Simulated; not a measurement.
YOF (P4/nmm), a vibration from a frozen displacement

Level of theory: DFT PBE, scalar-relativistic, plane waves, PAW. The runs took a 420 eV cutoff, a Γ-centred 6×6×4 mesh and Gaussian smearing (0.05 eV). No spin polarisation. Energies are free energies at this smearing, counted from the undisturbed cell; pressure is positive in compression.

The undisturbed cell (relaxed at this level; it needn't be the usual structure):

```
Y O F
1.0
     3.85978    0.00000    0.00000
     0.00000    3.85978    0.00000
     0.00000    0.00000    5.49972
Y O F
2 2 2
Cartesian
  1.9299 0.0000 3.9024
  0.0000 1.9299 1.5974
  0.0000 0.0000 2.7499
  1.9299 1.9299 2.7499
  1.9299 1.9299 0.0000
  0.0000 0.0000 0.0000
```

Atom 3 (O) is moved by x along the Cartesian unit vector (0.577, 0.577, 0.577); the cell and all other atoms stay fixed. The cell's volume is 81.93 Å³; the moved atoms weigh 15.999 u together and the others 231.807 u. Some rows repeat others by symmetry and weren't run.

```
  x (Å)  ΔE (meV/cell) total force on the moved atoms along the move (eV/Å) pressure (GPa)
-0.6000        2154.00                                                7.9167          9.8793
-0.5000        1446.58                                                6.2553          6.8152
-0.4000         897.82                                                4.7464          4.3275
-0.3000         492.04                                                3.3942          2.4186
-0.2000         214.40                                                2.1788          1.0757
-0.1000          52.94                                                1.0632          0.2804
 0.0000           0.00                                                0.0000          0.0172
 0.1000          52.94                                               -1.0632          0.2804
 0.2000         214.40                                               -2.1788          1.0757
 0.3000         492.04                                               -3.3942          2.4186
 0.4000         897.82                                               -4.7464          4.3275
 0.5000        1446.58                                               -6.2553          6.8152
 0.6000        2154.00                                               -7.9167          9.8793
```

Problem. What frequency belongs to this motion?

Solution. The force constant is k = −dF/dx = 10.632 eV/Å², from the parabola through x = -0.1000, 0 and 0.1000. In every cell the moved atoms swing against the rest, so the mass is μ = m₁m₂/(m₁ + m₂) = 14.966 u, and ν̃ = 521.5 cm⁻¹ × √(|k|/μ) = 440 cm⁻¹. The pattern needn't be a normal mode: ν̃² is then a weighted mean of the squared nonzero frequencies at the zone centre of this cell, taken without macroscopic field, so it lies between the lowest and the highest of them.

Problem. How far does the harmonic law reach?

Solution. At x = -0.600 Å, kx²/2 = 1913.74 meV against the computed 2154.00 meV (+12.6 %): the well stiffens in this direction at large amplitude.

Problem. The pressure changes with x². What does that say about the frequency under compression?

Solution. With E = k(V)x²/2, k ∝ V^(−2γ) and x scaling with the cell as V^(1/3), P − P0 = −∂E/∂V = (2γ − 2/3) ΔE/V. At x = 0.2000 Å, V(P − P0) = 81.93 × 1.05852 / 160.2 eV = 541.32 meV and ΔE = 214.40 meV, so γ = 1/3 + V(P − P0)/(2ΔE) = 1.60. This is the Grüneisen parameter of the motion under uniform scaling of the cell: shrinking the cell evenly by 1 % in volume raises the frequency by about 1.60 %.

Cost: 7 runs of about 0.77 core-minutes in all, on Intel Xeon 6975P-C (Granite Rapids) (shared hosts).